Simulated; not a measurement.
GaP: the effect of functional

GaP:

```
CELL_PARAMETERS angstrom
1.98112 1.14380 6.55694
-1.98112 1.14380 6.55694
0.00000 -2.28760 6.55694
ATOMIC_POSITIONS crystal
Ga 0.56463 0.56463 0.56463
Ga 0.43537 0.43537 0.43537
P 0.94261 0.94261 0.94261
P 0.05739 0.05739 0.05739
```

Measurements of this composition are mostly on another form, of space group No. 216.

The cell isn't the ideal one: volume scaled by 1.06.

Alike in all runs:

| Property | Result |
| --- | --- |
| Program | unnamed code |
| Task | single point |
| Potentials or basis | all-electron LAPW, scalar-relativistic |
| Cutoff | 271 eV (chosen from the basis error) |
| Basis error allowed | 0.002 eV/atom |
| k mesh | 8 × 8 × 8 |
| Occupations | fermi-dirac, width 0.05 eV |
| Spin | no spin polarisation |

```tsv
functional	gap on the mesh (eV)	pressure (GPa)	largest force (eV/Å)
LDA	0.66	-7.9	0.02
PBEsol	?	?	?
r2SCAN	1.03	-5.9	0.08
```

Q: What does the run with functional PBEsol give?

A: gap on the mesh 0.70 eV; pressure -6.2 GPa; largest force 0.04 eV/Å.

A k mesh can miss the band edges.

Wall-clock times with 4 atoms in the input: PBEsol single point, 32 s; LDA single point, 34 s; r2SCAN single point, 40 s. They ran on 2 threads of AMD EPYC 7R43 (Zen 3). The times give a sense of scale, and aren't a controlled comparison. The hosts were shared, so the times are rough. The program was a development build.
